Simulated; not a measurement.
## Zr as a substitutional atom in several crystals

Calculated with a plane-wave PAW code (scalar-relativistic, PAW set soft_2), not measured. Atoms are relaxed in small periodic supercells at the host's cell. Formation energies are those of the neutral defect, with atoms from and to the elements' standard states and no corrections; they are left out where an element with a U changes, an open 4f shell is known to end too high at times, atoms moved far or the cell holds a carrier in a band. Distances are those to the atoms of the nearest element, out to 1.25 times the shortest (mean and range); atoms of other elements can lie among them. They are left out where the atom moved off its site or the cell is too small to hold the shell. Moments under 0.05 μB aren't shown.

```
                     host  gap of the host (eV)  method  host atoms  formation energy (eV)  moment on the added atom (μB)              nearest element, host → defect (Å)      notes
  SiO2 (group 122), on Si                   5.8  PBEsol          24                  -0.32                              –                                4 O: 1.62 → 1.94          a
  SiO2 (group 122), on Si                   5.7     PBE          24                  -0.57                              –                                4 O: 1.63 → 1.95          a
HfSiO4 (group 141), on Hf                   5.4  PBEsol          36                   0.14                              –  8 O: 2.18 (2.11 to 2.25) → 2.19 (2.12 to 2.26)          a
HfSiO4 (group 141), on Hf                   5.3     PBE          36                   0.13                              –  8 O: 2.21 (2.14 to 2.28) → 2.21 (2.14 to 2.28)          a
   AlN (group 186), on Al                   4.1  PBEsol          36                      –                           0.21                 4 N: 1.89 → 2.09 (2.06 to 2.18)        a e
   AlN (group 186), on Al                   4.0     PBE          36                      –                           0.25                 4 N: 1.91 → 2.11 (2.08 to 2.19)        a e
 BaTiO3 (group 38), on Ti                   2.4     PBE          30                  -0.70                              –  6 O: 2.04 (1.85 to 2.27) → 2.10 (2.04 to 2.20)          a
  Ga2O3 (group 12), on Ga                   2.2  PBEsol          40                      –                              –  6 O: 2.00 (1.94 to 2.08) → 2.09 (2.01 to 2.18)  b c d e f
```

Notes: a, atoms kept the symmetry of the start, so a distorted state could lie lower; b, bands were filled unevenly over the k points at some point of the run; c, the moment set at the start was not kept; d, one start alone; e, the neutral cell holds a carrier in a band of the host; f, the odd electron ends without a moment, so a state with one unpaired electron may lie lower.

Among the PBE rows the formation energy rises in the order BaTiO3 (group 38), on Ti (-0.70), SiO2 (group 122), on Si (-0.57), HfSiO4 (group 141), on Hf (0.13).

Caveats: small cells.

Cost: 39 of the runs behind this took 0.76 s to 3.5 min of wall time each (median 7.4 s), on 8 threads of various Arm Neoverse and Intel Xeon processors. Of these: PBE single point (4 runs, 24 to 36 atoms), 0.76 to 4 s each; PBEsol single point (4 runs, 24 to 40 atoms), 1.2 to 5.7 s each; PBE cell relaxation (5 runs, 4 to 12 atoms), 1.8 to 15 s each; PBEsol cell relaxation (4 runs, 4 to 12 atoms), 2.7 to 20 s each; PBEsol relaxation (6 runs, 24 to 40 atoms), 7.9 s to 2 min each; PBEsol phonon run (2 runs), 6.5 s to 3.5 min each. Launch command: `dft run input.yaml --threads 8 --pin off --max-ram 16384MiB --backend cpu --events-out ev --progress --plain --runs-dir out`. Each time covers all that its run computed. The machines were shared with other jobs. The program was a development build.
